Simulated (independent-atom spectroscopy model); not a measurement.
X-ray optical constants of PrBi

Material: PrBi, density 8.67 g/cm³ (from a cell in the Crystallography Open Database). With n = 1 − δ + iβ, δ and β are computed by summing Henke factors over the formula unit; they are rough near edges. The attenuation length counts photoabsorption alone, and no critical angle is given where β exceeds 0.3 δ.

Input settings:

```yaml
task: "optics"
elements: ["Pr", "Bi"]
counts: [1, 1]
density: 8.67   # g/cm^3
photon_energy: [51.1, 78.0, 105.0, 524.9, 2293.2, 2984.3, 6550.0, 22162.9]   # eV
```

```csv
hν (eV),δ,β,attenuation length (μm),critical angle (°)
51.1,4.550e-02,8.996e-02,0.0215,–
78,4.533e-02,5.376e-02,0.0235,–
105,2.658e-02,1.951e-02,0.0482,–
524.9,2.085e-03,1.570e-03,0.120,–
2293.2,2.105e-04,5.359e-05,0.803,1.18
2984.3,1.320e-04,4.868e-05,0.679,–
6550,3.096e-05,6.127e-06,2.46,0.451
22162.9,2.940e-06,1.939e-07,23.0,0.139
```

The total electron density is 2.12 per Å³.
